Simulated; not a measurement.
SbAs:

```
Sb As
1.0
     2.03271    1.17359    3.71659
    -2.03271    1.17359    3.71659
     0.00000   -2.34718    3.71659
Sb As
1 1
Direct
  0.77090 0.77090 0.77090
  0.22910 0.22910 0.22910
```

The cell is a database's computed one.

Base run:

- Program: an electronic-structure code
- Functional: PBE
- Potentials or basis: built-in PAW
- Cutoff: 420 eV (not typed: the program's choice for these potentials)
- k mesh: 8 × 8 × 8
- Occupations: fermi-dirac, width 0.05 eV
- Spin: no spin polarisation

Its results: band gap on the k mesh none (metal or under the smearing width); pressure 1.1 GPa; largest force 0.162 eV/Å.

Problem. The run is repeated on the same cell with these changes: k mesh from 8 × 8 × 8 to 3 × 3 × 3. What comes out?

Solution. Band gap on the k mesh 1.37 eV, indirect (least direct gap 1.68 eV); pressure 1.1 GPa; largest force 0.049 eV/Å.

Caveats: some runs use coarse meshes; odd divisions of the mesh miss points on the zone boundary, where band edges often lie, so the gap on the mesh can be too wide (some runs); spin-orbit coupling is left out, which moves the levels of the heavy elements (some runs).

A k mesh can miss the band edges.

Run times: of two timed runs behind this (inputs of 2 atoms), the shorter took 0.52 s of wall time and the longer 6.1 s, on 2 threads of AMD EPYC 7B13 (Zen 3). For example: PBE single point, 0.52 s. The hosts were shared, and the program was a development build.
